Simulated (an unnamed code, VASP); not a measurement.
## One calculation of FePt3, two programs

The input INCAR:

```
SYSTEM = FePt3
  ALGO = Fast
  EDIFF = 1E-6
  ENCUT = 520
  GGA = PS
  ISIF = 2
  ISMEAR = -1
  ISPIN = 2
  LASPH = .TRUE.
  LCHARG = .TRUE.
  LELF = .TRUE.
  LMAXMIX = 4
  LORBIT = 11
  LREAL = .FALSE.
  LVHAR = .TRUE.
  LWAVE = .FALSE.
  MAGMOM = 4 4 0 0 0 0 0 0
  NBANDS = 52
  NELM = 150
  PREC = Accurate
  SIGMA = 0.05
```

KPOINTS

```
k-points
0
G
  3 6 6
  0 0 0
```

File POSCAR:

```
FePt3
1.0
    7.7280000000      0.0000000000      0.0000000000
    0.0000000000      3.8640000000      0.0000000000
    0.0000000000      0.0000000000      3.8640000000
Fe Pt
2 6
Direct
    0.0000000000      0.0000000000      0.0000000000
    0.5000000000      0.0000000000      0.0000000000
    0.0000000000      0.5000000000      0.5000000000
    0.5000000000      0.5000000000      0.5000000000
    0.2500000000      0.0000000000      0.5000000000
    0.7500000000      0.0000000000      0.5000000000
    0.2500000000      0.5000000000      0.0000000000
    0.7500000000      0.5000000000      0.0000000000
```

Input for the unnamed code:

```yaml
crystal:
  lattice:
    - [7.728, 0.0, 0.0]
    - [0.0, 3.864, 0.0]
    - [0.0, 0.0, 3.864]
  atoms:
    - { symbol: Fe, position: [0.0, 0.0, 0.0], spin: 4.0 }
    - { symbol: Fe, position: [0.5, 0.0, 0.0], spin: 4.0 }
    - { symbol: Pt, position: [0.0, 0.5, 0.5] }
    - { symbol: Pt, position: [0.5, 0.5, 0.5] }
    - { symbol: Pt, position: [0.25, 0.0, 0.5] }
    - { symbol: Pt, position: [0.75, 0.0, 0.5] }
    - { symbol: Pt, position: [0.25, 0.5, 0.0] }
    - { symbol: Pt, position: [0.75, 0.5, 0.0] }
magnetization:
  spin_polarized: true
hamiltonian:
  xc: pbesol
  pseudopotentials: { kind: paw }
basis:
  ecutwfc: 420
kpoints:
  mp_grid: { grid: [3, 6, 6] }
scf:
  occupations: { method: fermi_dirac, width: 0.05 }
  lower_state_search: "off"
output:
  forces: true
  stress: true
  write_density: true
  write_potential: true
  elf: true
  volumetric_format: npy
```

Alike in both runs: task single point; functional PBEsol; k mesh 3 × 6 × 6; occupations fermi-dirac, width 0.05 eV; collinear spin.

```csv
,VASP,unnamed code
version,VASP 6.6.1,unnamed code
potentials or method,"VASP PAW PBE potentials, release 64 (Fe, Pt)","PAW, plane waves, scalar-relativistic"
plane-wave cutoff (eV),520,420
valence electrons in the cell,76,140
```

```csv
,VASP,unnamed code,unnamed code less VASP
pressure (GPa),-1.0,-0.5,+0.49
net moment per atom (μB),1.12,1.13,+0.007
size of the moment on the site where the two differ most (μB),3.25,3.30,+0.049
```

Site moments also hang on the region over which each program counts them. The functional is the same, so the differences come from potentials, cutoffs and numerics. The two sets of potentials don't hold the same shells in valence.

Caveats: the PAW data sets were made with another functional, which shifts forces and pressure a little (VASP). Spin-orbit coupling is left out, which matters for the levels of Pt.

Time and hardware:

- unnamed code: 59 s of wall time on 2 threads of an Intel Xeon Platinum 8488C (Sapphire Rapids), started by `dft run input.yaml --threads 2 --pin off --max-ram 5120MiB --backend cpu --events-out ev --progress --plain --runs-dir out`.

Each time is that of a single run on a shared host, so it is rough. A run may also have computed things that aren't shown. The unnamed code was a development build.
